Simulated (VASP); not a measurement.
Crystal: BaPbO3.

```xyz
5
Lattice="4.3622 0.0000 0.0000 0.0000 4.3622 0.0000 0.0000 0.0000 4.3622" Properties=species:S:1:pos:R:3 pbc="T T T"
Pb    0.0000    0.0000    0.0000
Ba    2.1811    2.1811    2.1811
O     2.1811    0.0000    0.0000
O     0.0000    2.1811    0.0000
O     0.0000    0.0000    2.1811
```

The cell comes from a database or a generator and needn't be the stable form of this composition.

- Program: VASP 6.6.1
- Task: relaxation of cell and atoms
- Functional: RPBE
- Potentials or basis: VASP PAW PBE potentials, release 64 (Pb_d, Ba_sv, O)
- Cutoff: 600 eV
- k mesh: 5 × 5 × 5
- Occupations: fermi-dirac, width 0.02 eV
- Spin: spin-orbit coupling, no magnetisation

At the start: pressure 2.6 GPa; volume 16.60 Å³/atom.

Where does the relaxation end?

Over 3 steps the energy falls by 4.2 meV/atom and the volume is 17.04 Å³/atom (+2.6 %); space group Pm-3m (No. 221, to 0.05 Å).

Step by step:
| step | energy change (eV) | largest force (eV/Å) | pressure (GPa) | volume (Å³) |
| --- | --- | --- | --- | --- |
| 1 | 0.0000 | 0.0000 | 2.56 | 83.01 |
| 2 | -0.0032 | 0.0000 | 2.33 | 83.20 |
| 3 | -0.0209 | 0.0000 | 0.08 | 85.18 |

Final structure:
```yaml
crystal:
  lattice:
    - [4.40000, 0.00000, 0.00000]
    - [0.00000, 4.40000, 0.00000]
    - [0.00000, 0.00000, 4.40000]
  atoms:
    - { symbol: Pb, position: [0.00000, 0.00000, 0.00000] }
    - { symbol: Ba, position: [0.50000, 0.50000, 0.50000] }
    - { symbol: O, position: [0.50000, 0.00000, 0.00000] }
    - { symbol: O, position: [0.00000, 0.50000, 0.00000] }
    - { symbol: O, position: [0.00000, 0.00000, 0.50000] }
```

Caveat: the PAW data sets were made with another functional, which shifts forces and pressure a little.

Run time: the RPBE cell relaxation with spin-orbit coupling behind this (5 atoms in its input) took 16 min of wall time on one MPI rank of Intel Xeon Platinum 8488C (Sapphire Rapids). The host was shared with other jobs, which can slow a run.
